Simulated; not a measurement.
**CaF2 (Fluorite) under changes of volume**

One of the cells (13.579 Å³/atom); the others are scaled copies at fixed shape and fractional positions:

```
CELL_PARAMETERS angstrom
0.00000 2.73100 2.73100
2.73100 0.00000 2.73100
2.73100 2.73100 0.00000
ATOMIC_POSITIONS crystal
Ca 0.00000 0.00000 0.00000
F 0.75000 0.75000 0.75000
F 0.25000 0.25000 0.25000
```

* Program: an electronic-structure code
* Functional: PBEsol
* Potentials or basis: all-electron LAPW, scalar-relativistic
* Cutoff: 260 eV (chosen from the basis error)
* Basis error allowed: 0.001 eV/atom
* k mesh: 8 × 8 × 8
* Occupations: fermi-dirac, width 0.05 eV
* Spin: no spin polarisation

```tsv
volume (Å³/atom)	energy over the lowest point (meV/atom)	pressure (GPa)	gap on the mesh (eV)
12.764	5.60	3.7	7.47
13.036	1.14	1.6	7.34
13.308	0.00	-0.2	7.22
13.579	1.82	-1.9	7.11
13.851	6.29	-3.4	6.99
14.122	?	?	?
14.394	22.04	-5.8	6.78
```

Problem. What does the run at 14.122 Å³/atom give?

Solution. Energy over the lowest point 13.11 meV/atom; pressure -4.7 GPa; gap on the mesh 6.88 eV.

Worked out: A Birch-Murnaghan fit of order 3 (a polynomial in V^(-2/3)) to the other rows has its minimum at 13.27 Å³/atom with B0 = V·E''(V) = 86 GPa and B' = 4.5. It gives 13.10 meV/atom at 14.122 Å³/atom, against the run's 13.11, and -dE/dV = -4.7 GPa, against -4.7. A straight line through the other rows of the gap, of slope -5.73 eV per unit of ln V, gives 6.88 eV, against the run's 6.88.

Energies are extrapolated to zero smearing.

A mesh can miss the band edges.

Run times: 7 timed runs behind this (PBEsol single point; inputs of 3 atoms) took 3 to 3.2 s of wall time each (median 3 s), on 2 threads of Arm Neoverse V2. Launch command: `dft run input.yaml --threads 2 --pin off --max-ram 8192MiB --backend cpu --events-out ev --progress --plain --runs-dir out`. The hosts were shared, and the program was a development build.
